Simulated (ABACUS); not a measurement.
**MnSe under changes of volume**

One of the cells (24.642 Å³/atom); the others are scaled copies at fixed shape and fractional positions:

```
Se Mn
1.0
     0.00000    2.91000    2.91000
     2.91000    0.00000    2.91000
     2.91000    2.91000    0.00000
Se Mn
1 1
Direct
  0.75000 0.75000 0.75000
  0.00000 0.00000 0.00000
```

- Program: ABACUS 3.10.1
- Functional: PBE
- Potentials or basis: PseudoDojo NC SR 0.4.1 PBE standard
- Cutoff: 1361 eV
- Density cutoff: 5442 eV
- Basis: DZP LCAO (the cutoffs set its grid)
- k mesh: 8 × 8 × 8
- Occupations: fermi-dirac, width 0.05 eV
- Spin: collinear spin, ferromagnetic start
- Starting moments: [0.0, 4.0] μB

| volume (Å³/atom) | energy over the lowest point (meV/atom) | pressure (GPa) | moment (μB per cell) |
| --- | --- | --- | --- |
| 23.164 | 76.59 | 7.8 | 4.84 |
| 23.656 | ? | ? | ? |
| 24.149 | 36.65 | 5.1 | 4.91 |
| 24.642 | 22.49 | 4.0 | 4.94 |
| 25.135 | 11.37 | 2.8 | 4.97 |
| 25.628 | 4.03 | 1.7 | 4.99 |
| 26.121 | 0.00 | 0.7 | 4.99 |

Problem. What does the run at 23.656 Å³/atom give?

Solution. Energy over the lowest point 54.31 meV/atom; pressure 6.4 GPa; moment 4.88 μB per cell.

Worked out: A Birch-Murnaghan fit of order 3 (a polynomial in V^(-2/3)) to the other rows has its minimum at 26.50 Å³/atom, just outside them, with B0 = V·E''(V) = 55 GPa (rough, since the energies scatter). It gives 54.82 meV/atom at 23.656 Å³/atom, against the run's 54.31, and -dE/dV = 6.5 GPa, against 6.4. A parabola through the other rows of the moment, of slope 0.0772 μB per Å³/atom there, gives 4.88 μB, against the run's 4.88.

Energies are extrapolated to zero smearing.

Caveats: the atomic orbitals were generated for these runs and aren't a published set; the basis of atomic orbitals isn't converged, which shifts pressures, moduli and gaps; a cell with one magnetic atom can't hold antiferromagnetic order, which such compounds often take.

Run times: 7 timed runs behind this (PBE equation of state; inputs of 2 atoms) needed 13 to 16 s of wall time each (median 14 s), on 4 MPI ranks of Intel Xeon at 2.6 GHz (Ice Lake). Launch command: `OMP_NUM_THREADS=1 mpirun -np 4 abacus > log`. The hosts were shared with other jobs.
